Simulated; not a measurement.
In2Se — ¹¹⁵In nuclear quadrupole resonance

Cell: a computed structure from the Materials Project (it need not be an observed phase).

Space group Pnnm (No. 58); a = 11.6118, b = 15.1620, c = 4.0928 Å.

```
site  Wyckoff  site symmetry       x       y       z
 In1       4g            ..m  0.0945  0.8597  0.5000
 In3       4g            ..m  0.2531  0.2393  0.5000
 In5       4g            ..m  0.6916  0.4915  0.5000
 In6       4g            ..m  0.5867  0.1225  0.5000
Se17       4g            ..m  0.0847  0.1764  0.0000
Se19       4g            ..m  0.3468  0.0687  0.5000
```

One atom of each set is listed.

Method: Kohn–Sham DFT, r2SCAN, plane waves and PAW (field gradients read without the response of the frozen cores, which leaves them typically 4 to 6 % off), scalar-relativistic, 500 eV cutoff, Γ-centred 3×3×8 k-points, Fermi–Dirac smearing 0.05 eV.

¹¹⁵In: I = 9/2, Q = 772.0 mb (year-2017 value). Static lattice, zero field.

(1) Predict the zero-field ¹¹⁵In lines of each site.

(2) And for In-113 (I = 9/2, Q = 761.0 mb) on In5?

Answers

(1) For I = 9/2 and η = 0 the lines are |C_Q|/24 times 1, 2, 3 and 4; η shifts the lowest up most. At large η the states mix, and weaker lines appear at sums of the main ones; lines under 5 % of the strongest are left out.

```tsv
site	atoms	V_zz (10²¹ V/m²)	C_Q (MHz)	η	line frequencies (MHz)
In1	4	1.78	33.2	0.80	2.98, 3.64, 4.32, 5.24, 6.62
In3	4	-6.89	-129	0.03	5.41, 10.7, 16.1, 21.4
In5	4	-7.10	-132	0.46	10.2, 11.6, 15.9, 21.7, 21.8
In6	4	6.87	128	0.42	9.89, 10.5, 15.5, 20.4, 21.1
```

(2) C_Q scales with Q to -131 MHz, with lines at 10.1, 11.4, 15.6, 21.4, 21.5 MHz.

At In5 and In6 V_zz stands upright on the plane through its three neighbours (within 9°) in each case.

With no gap above 0.1 eV, as in a metal, the gradients can converge slowly in k. Without spin–orbit coupling (the program notes it for In) the gradients can shift by some per cent, and by up to a factor of two, as the program warns.

The run behind this (24 atoms in its input) took 9.9 min of wall time on one thread of Intel Xeon 6975P-C (Granite Rapids), with a peak memory of 2.9 GiB. The command was `dft run input.yaml --threads 1 --pin off --max-ram 3072MiB --backend cpu --events-out ev --progress --plain --runs-dir out`. The host was shared with other jobs. The program was a development build.
